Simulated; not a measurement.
# Ti2C (R-3m): notebook, part 2 of 3

## Step 3: Relaxation of cell and atoms, PBEsol

input.yaml

```yaml
crystal:
  lattice:
    - [1.540698181, 0.8895225095, 4.8137698526]
    - [-1.540698181, 0.8895225095, 4.8137698526]
    - [0.0, -1.7790450191, 4.8137698526]
  atoms:
    - { symbol: Ti, position: [0.75450217, 0.75450217, 0.75450217] }
    - { symbol: Ti, position: [0.24549783, 0.24549783, 0.24549783] }
    - { symbol: C, position: [0.5, 0.5, 0.5] }
hamiltonian:
  xc: pbesol
  pseudopotentials: { kind: paw }
kpoints:
  mp_grid: { grid: [10, 10, 10] }
scf:
  occupations: { method: fermi_dirac, width: 0.05 }
output:
  forces: true
  stress: true
  eigenvalues: true
relax:
  f_tol: 0.01
  max_steps: 40
  cell: { stress_tol: 0.05 }
```

Potentials or basis: built-in PAW.

On the command line:

```bash
$ dft run input.yaml --threads 2 --pin off --max-ram 5632MiB --backend cpu --events-out ev --progress --plain --runs-dir out
```

The program printed:

```text
Warning: RAYON_NUM_THREADS=2 ignored (pool sized by the plan → 2); use --threads N
basis.fft_grid_basis auto: the FFT boxes are laid along the combinations [[1, 0, -1], [0, 1, -1], [0, 0, 1]] of the cell's own vectors, 3.081, 3.081 and 5.132 Å long. The dense box has 24×24×36 points. Along the cell's own vectors, as sized, it would have 36×36×36, 2.25 times as many. Of the 12 symmetry operations that the crystal satisfies within crystal.symmetry.tolerance (time reversal apart; of a slab, those that keep its plane) the dense box along the cell's own vectors carries 12, and the one as laid loses 8 of those. basis.fft_grid_basis: typed keeps the cell's own vectors: state it where this run's energies or levels are differenced outside the engine with another run's, or held beside a run that keeps those vectors.
Engine: dft, aarch64-unknown-linux-gnu
Pseudopotentials: kind: paw
Pseudopotential: Ti, paw, valence charge 12, recommended cutoff 420 eV (normal), Ti.paw
Pseudopotential: C, paw, valence charge 4, recommended cutoff 420 eV (normal), C.paw
Functional definition: PBEsol
  exchange = pbesol_x
  correlation = pbesol_c
Crystal: 3 atoms, lattice volume = 39.583 Å³
Basis set: ecut = 420 eV, 785 PW (Γ), FFT grids on a1−a3, a2−a3, a3, exchange–correlation on 48×48×72 points (8 copies of the dense FFT grid, shifted against one another)
Bands: 18, of which v1, the nominal top of the filled ones, is band 14 counted from 1 (13 counted from 0)
Symmetry: 12 space group operations
Space group: R-3m (ITA 166), of the structure as read, at distance tolerance 3.4e-5 Å
k-points: 116 of 1000
Non-local potential: Ti, projectors of the file, l = 0: 3, l = 1: 2, l = 2: 3, l = 3: 1
Non-local potential: C, projectors of the file, l = 0: 2, l = 1: 2, l = 2: 1
PAW form: soft (Blöchl's): semilocal exchange-correlation on the pseudo side does not see the compensation charge
PAW frozen core: Ti, regenerated for the run's functional, and the local potential with it (the file was generated under x = pbe(κ = 0.804, μ = 0.2195149727645171), c = pbe(β = 0.06672455060314922))
PAW frozen core: C, regenerated for the run's functional, and the local potential with it (the file was generated under x = pbe(κ = 0.804, μ = 0.2195149727645171), c = pbe(β = 0.06672455060314922))
PAW one-centre angular grid: Ti, 590 points (default); XC on 64 Gauss nodes
PAW one-centre angular grid: C, 110 points (default); XC on 64 Gauss nodes
Initial density: superposition of atomic densities (neutral atoms: chi_scale 0, normalization atom), corrected by the library's trained network
Initial wavefunctions: pseudopotential atomic-orbital guess
Functional: x = pbesol(κ = 0.804, μ = 0.12345679012345678), c = pbesol(β = 0.046)
SCF iter   1: F=—  HF=-5196.604328 eV  |F-HF|=—  |Δ(HF+E_count)|=         —  Δρ=8.90e-3  dr2=2.61e-2  ethr=1.77e-3  ⟨swp⟩=4.2  Hψ=8106  notcnv=0
preconditioner: auto → Kerker (q_TF=auto, 2.575 Å⁻¹)  [metal: Δε(μ)=0.029 eV  Ē_g=5.388 eV  σ=0.050 eV  W_gap=0.14  n_scr=14 (ndim 8)  ℏωp=20.4 eV  f_vac=0.000  D(μ)=1.99/eV (n_scr^D=22)]
SCF iter   2: F=—  HF=-5196.597561 eV  |F-HF|=—  |Δ(HF+E_count)|=   6.77e-3  Δρ=4.65e-3  dr2=9.98e-3  ethr=9.33e-5  ⟨swp⟩=2.0  Hψ=3430  notcnv=0
SCF iter   3: F=—  HF=-5196.594855 eV  |F-HF|=—  |Δ(HF+E_count)|=   2.71e-3  Δρ=9.52e-4  dr2=8.65e-4  ethr=3.56e-5  ⟨swp⟩=2.2  Hψ=2751  notcnv=0
SCF iter   4: F=—  HF=-5196.594682 eV  |F-HF|=—  |Δ(HF+E_count)|=   1.73e-4  Δρ=3.68e-4  dr2=7.24e-5  ethr=3.09e-6  ⟨swp⟩=2.0  Hψ=2726  notcnv=0
SCF iter   5: F=—  HF=-5196.594668 eV  |F-HF|=—  |Δ(HF+E_count)|=   1.36e-5  Δρ=8.28e-5  dr2=4.12e-6  ethr=2.59e-7  ⟨swp⟩=2.0  Hψ=2787  notcnv=0
SCF iter   6: F=—  HF=-5196.594667 eV  |F-HF|=—  |Δ(HF+E_count)|=   6.39e-7  Δρ=2.16e-5  dr2=1.71e-7  ethr=1.47e-8  ⟨swp⟩=2.0  Hψ=2665  notcnv=0
SCF iter   7: F=-5196.594667 eV  HF=-5196.594667 eV  |F-HF|=8.34e-9  |Δ(HF+E_count)|=   3.02e-8  Δρ=7.20e-6  dr2=1.88e-8  ethr=3.57e-10  ⟨swp⟩=4.2  Hψ=6567  notcnv=0
SCF 1 converged in 7 iterations: F = -5196.594667 eV  dr2 = 1.88e-8
relax step   1: F+E_penalty+E_count = -5196.59466733 eV  Δ(F+E_penalty+E_count) = +0.000e0 eV  max|allowed force component| = 1.878e-1 eV/Å  Δτ_max = 0.0000 Å  P = -4.638 GPa  Ω = 39.583 Å³  (7 SCF iters, dr2 threshold 1.00e-7 eV, accepted)
Crystal: 3 atoms, lattice volume = 37.627 Å³
Basis set: ecut = 420 eV, 711 PW (Γ), FFT grids on a1−a3, a2−a3, a3, exchange–correlation on 48×48×72 points (8 copies of the dense FFT grid, shifted against one another)
Initial density: handed on by an earlier stage of this run
Initial wavefunctions: those handed on with the density
iter 1 solved again at ethr=4.61e-5 eV; its pass at ethr=3.10e-3 eV (dr2=1.29e-2 eV) is discarded
[... 56 lines left out ...]
SCF iter   4: F=—  HF=-5196.609526 eV  |F-HF|=—  |Δ(HF+E_count)|=   2.20e-9  Δρ=5.04e-7  dr2=5.31e-11  ethr=8.00e-12  ⟨swp⟩=2.2  Hψ=3016  notcnv=0
iter 5 did not close the SCF: its close was put off for the readings that it lacked (scf_convergence_deferred on its scf_iter line)
SCF iter   5: F=-5196.609526 eV  HF=-5196.609526 eV  |F-HF|=3.64e-12  |Δ(HF+E_count)|=  3.64e-12  Δρ=9.97e-8  dr2=3.94e-12  ethr=1.00e-12  ⟨swp⟩=1.3  Hψ=2130  notcnv=0
SCF iter   6: F=-5196.609526 eV  HF=-5196.609526 eV  |F-HF|=0.00e0  |Δ(HF+E_count)|=  1.82e-12  Δρ=3.08e-8  dr2=3.73e-13  ethr=1.00e-12  ⟨swp⟩=3.1  Hψ=7877  notcnv=0
SCF 6 converged in 6 iterations: F = -5196.609526 eV  dr2 = 3.73e-13
relax step   6: F+E_penalty+E_count = -5196.60952565 eV  Δ(F+E_penalty+E_count) = +8.233e-4 eV  max|allowed force component| = 1.211e-4 eV/Å  Δτ_max = 0.0000 Å  P = -0.019 GPa  Ω = 38.519 Å³  stress off target by 3.72e-2 GPa  SCF on the basis re-selected at this cell (its energy is not comparable with the rows above)  (6 SCF iters)
basis re-selected at this cell: Δ(F+E_penalty+E_count) = +8.233e-4 eV, ΔP = -0.027 GPa vs the last step (what re-selecting the basis moved, of the pressure what is left beyond the Pulay correction that the steps carried, after the strain that the cell walked since its last selection, with what the two solves' SCF thresholds leave and, on support functions, any second-order correction that the steps lacked; it is no measure of the basis error at this ecutwfc). This SCF's stress stands 3.72e-2 GPa from its target on what of the cell is left free (relax.cell.stress_tol is 5.00e-2 GPa) and its largest allowed force component is 1.21e-4 eV/Å (relax.f_tol is 1.00e-2 eV/Å): within both
SCF converged after 6 iterations
Free energy (F): -5196.609526 eV
Harris-Foulkes:  -5196.609526 eV  (|F-HF|=0.00e0)
Internal energy: -5196.593250 eV  (E = F + TS)
E sigma→0 (E₀):  -5196.601388 eV
Entropy (-TS):   -0.016275 eV (-5.425 meV/atom)
Fermi energy:    13.597523 eV
--- Per-component energies (eV) ---
  E_band       = -282.714898
  E_kinetic    = 636.221494
  E_local      = -1732.951397  (includes V_loc(G=0)·N_el)
  E_nonlocal   = 42.683147
  E_hartree    = 711.290413
  E_xc         = -243.515039
  E_vxc        = -305.558543  (∫ρ·V_xc dr)
  E_paw        = -2138.956092  (= ΣΔE_a)
  E_vpaw       = -345.690706  (= ΣTr[D̂ρ^β])
  E_aug_tail   = 0.000269  (compensation charges beyond the density's cutoff)
  E_ewald      = -2471.665915
  E_core_change = 0.299869  (= ΣΔE_core)
  E_smearing   = -0.016275  (= −TS)
  E_closure    = 0.000000  (closes the sum)
  Σ components = -5196.609526   (vs F -5196.609526, Δ=0.00e0)
--- Forces (eV/Å), atoms counted from 1 ---
  atom   1  Ti     0.00000000     0.00000000    -0.00012111
  atom   2  Ti     0.00000000    -0.00000000     0.00012111
  atom   3  C     -0.00000000     0.00000000     0.00000000
  max |Σ_I F_I| component: 9.25e-18 eV/Å
--- Stress (GPa, compression-positive) ---
       -0.009183       0.000000       0.000000
        0.000000      -0.009183       0.000000
        0.000000       0.000000      -0.037236
  P = ⅓ Tr σ = -0.0185 GPa (-0.185 kbar)
--- Band table (eV; the first three rows and the last of 116) ---
  k-point 0: bands = ["-42.8154", "-42.7014", "-19.5396", "-18.9720", "-18.9720", "-18.9152", "-18.8894", "-18.8894", "2.1922", "8.6456", "11.0143", "11.0143", "11.5872", "14.0956", "14.0956", "14.6073", "15.6027", "15.6027"]
  k-point 1: bands = ["-42.8078", "-42.6993", "-19.5206", "-19.0094", "-18.9804", "-18.9270", "-18.9222", "-18.8977", "2.3369", "8.8336", "10.4781", "11.0516", "11.9706", "13.9188", "14.2066", "14.6807", "15.2264", "15.6321"]
  k-point 2: bands = ["-42.7874", "-42.6946", "-19.4679", "-19.1039", "-19.0216", "-19.0024", "-18.9483", "-18.9194", "2.7161", "9.3367", "9.8244", "11.1214", "12.1517", "13.4637", "14.5159", "14.5227", "14.9814", "15.8081"]
  k-point 115: bands = ["-42.7825", "-42.7347", "-19.3405", "-19.1260", "-18.9451", "-18.9451", "-18.9167", "-18.9167", "2.4770", "7.8526", "11.1749", "11.1749", "12.7210", "13.6933", "14.4766", "14.4766", "15.4313", "15.4313"]
--- Relaxed structure (5 steps of the walk, 4 accepted, 1 SCFs on fresh bases) ---
  F+E_penalty+E_count = -5196.60952565 eV   max|allowed force component| = 1.211e-4 eV/Å   (the final SCF, on the basis selected at the relaxed cell)
  cell:  # Å, volume = 38.5191 Å³
    - [1.5262869721808134, 0.8812021942326854, 4.773242205709424]
    - [-1.5262869721808134, 0.8812021942326854, 4.773242205709424]
    - [3.351176551782815e-35, -1.76240438851495, 4.773242205700271]
  atoms:
    - { symbol: Ti, position: [0.7541388993211053, 0.7541388993211053, 0.7541388993211052] }
    - { symbol: Ti, position: [0.24586110067889494, 0.24586110067889494, 0.24586110067889494] }
    - { symbol: C, position: [0.5000000000000001, 0.5000000000000001, 0.5000000000000001] }
```

Run time: 13 s. Hardware: 2 threads of Arm Neoverse V2, shared host; peak memory 0.38 GiB.

What came out:

```yaml
Free_energy: -5196.6095 eV
Relaxed_volume: 12.84 Å³/atom
Relaxed_cell: a = 5.088 Å, b = 5.088 Å, c = 5.088 Å, α = 34.91°, β = 34.91°, γ = 34.91°
Space_group_after_relaxing_to_0.05_Å: R-3m (No. 166)
Energy_gained_by_relaxing: 5.0 meV/atom
Ionic_steps: 5
Pressure_after_relaxing: 0.0 GPa
Band_gap_on_the_k_mesh: none (metal or under the smearing width)
```

The path:
```
step  energy change (eV)  largest force (eV/Å)  volume (Å³)
   1              0.0000                0.1878        39.58
   2             -0.0151                0.0993        38.60
   3             -0.0155                0.0345        38.51
   4             -0.0157                0.0000        38.52
   5             -0.0149                0.0001        38.52
```

Final structure:
```yaml
crystal:
  lattice:
    - [1.52629, 0.88120, 4.77324]
    - [-1.52629, 0.88120, 4.77324]
    - [0.00000, -1.76240, 4.77324]
  atoms:
    - { symbol: Ti, position: [0.75414, 0.75414, 0.75414] }
    - { symbol: Ti, position: [0.24586, 0.24586, 0.24586] }
    - { symbol: C, position: [0.50000, 0.50000, 0.50000] }
```

Levels at points of the mesh, in eV from the Fermi level:
```
              k point  band 10  band 11  band 12  band 13  band 14  band 15  band 16  band 17  band 18
   (0.00, 0.00, 0.00)    -4.95    -2.58    -2.58    -2.01     0.50     0.50     1.01     2.01     2.01
  (0.00, 0.00, -0.50)    -4.75    -3.07    -2.47    -1.33    -0.99     0.14     1.88     2.75     2.98
 (0.00, -0.50, -0.50)    -5.13    -2.90    -2.64    -1.73    -0.89     0.92     2.58     2.98     3.18
(-0.50, -0.50, -0.50)    -5.74    -2.42    -2.42    -0.88     0.10     0.88     0.88     1.83     1.83
```

Caveat: the plane-wave basis is chosen anew once the cell has moved, so the energies of steps on either side of that aren't comparable; the PAW data sets come from PBE, with cores solved anew for the run's functional, which leaves a small shift of forces and pressure.

[end of part 2 of 3]
